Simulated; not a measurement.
**ZrCl₂: what symmetry allows forces and stress to be**

```xyz
3
Lattice="1.6910 0.9763 6.4600 -1.6910 0.9763 6.4600 0.0000 -1.9526 6.4600" Properties=species:S:1:pos:R:3 pbc="T T T"
Zr    0.0000    0.1500    0.0000
Cl    0.0000    0.0000   11.2210
Cl    0.0000    0.0000   14.6125
```

All numbers below come from an electronic-structure code, DFT PBE, scalar-relativistic, plane waves, PAW.

Cutoff 420 eV; k points 9×9×9 on the computed 3-atom cell (Γ-centred); Gaussian smearing, width 0.02 eV; no spin polarisation.

This distorted cell has space group Cm, with 2 operations.

Question: Without a calculation: in which directions can each atom feel a force?

Answer: A force must be left unchanged by every operation that keeps its atom in place, so it lies in the space that those operations leave fixed. Atoms that the group maps onto each other feel forces of one size.
```
atom site symmetry operations at the site equivalent to atom allowed force (Cartesian)
 Zr1              m                       2                   1  in the plane normal to (1.00, 0.00, 0.00)
 Cl2              m                       2                   2  in the plane normal to (1.00, 0.00, 0.00)
 Cl3              m                       2                   3  in the plane normal to (1.00, 0.00, 0.00)
```

That leaves 6 independent force components of 9, tied by 2 conditions that the forces sum to zero, so 4 remain. A relaxation in this cell that keeps the symmetry moves the atoms in these directions alone.

Question: And the stress tensor?

Answer: It must be invariant under the point group, which leaves 4 independent components: xz, xy vanish.

Question: Do the computed values obey this?

Answer: Yes. Forces (eV/Å):
```
Zr1  0.000 -1.357 -0.057
Cl2  0.000  0.673 -0.256
Cl3  0.000  0.685  0.314
```

Stress (GPa, compression positive, xx yy zz yz xz xy): 4.61 1.60 4.60 0.03 0.00 0.00. The program imposes the same operations on density, forces and stress, so this confirms the analysis and is no independent test of the calculation.

 The cell holds layers, and where no dispersion correction was added their binding is poorly described.

The PBE single point behind this (3 atoms in its input) took 41 s on one thread (processor not recorded). The command was `dft run input.yaml --threads 1 --pin off --max-ram 1331MiB --backend cpu --events-out ev --progress --plain --runs-dir out`. The program was a development build.
